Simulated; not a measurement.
Input and command of a calculation (plane waves; scalar-relativistic PAW potentials unless the input names others):

```yaml
crystal:
  lattice:
    - [0.0, 3.2456, 2.75876]
    - [3.2456, 0.0, 2.75876]
    - [3.2456, 3.2456, 0.0]
  atoms:
    - { symbol: Sn, position: [0.5, 0.5, 0.5] }
    - { symbol: Sn, position: [0.75, 0.75, 0.75] }
basis:
  ecutwfc: 500
kpoints:
  mp_grid: { grid: [12, 12, 12] }
hamiltonian:
  xc: r2scan
  hubbard: { sites: [{ species: Sn, l: f, u_eff: 4.0 }] }
scf:
  occupations: { method: gaussian, width: 0.15 }
  max_iter: 60
output:
  forces: true
  eigenvalues: true
  stress: true
```

```bash
dft run input.yaml --threads 1 --pin off --max-ram 2560MiB --backend cpu --events-out ev --progress --plain --runs-dir out
```

Question: What will the program do with this input?

Answer: The program refuses it, because of a U on a shell that isn't there (hamiltonian.hubbard: not typed → {"sites": [{"species": "Sn", "l": "f", "u_eff": 4.0}]}). Without that key it is accepted.

Abridged log:
```
Error: inconsistent input (hamiltonian.hubbard.sites[].l, hamiltonian.hubbard.sites[].shell): the file of Sn doesn't list 4f, and it can't be added: PBE doesn't bind the shell 4f of the free atom, whose level lies at +1.05 eV. Type an atom or ion with it (hamiltonian.pseudopotentials.projection_atoms), take another file or name another shell
```

Cost: 1 run of about 0.007 core-minutes, on Intel Xeon Processor @ 2.50GHz (Skylake/Cascade Lake) (shared hosts).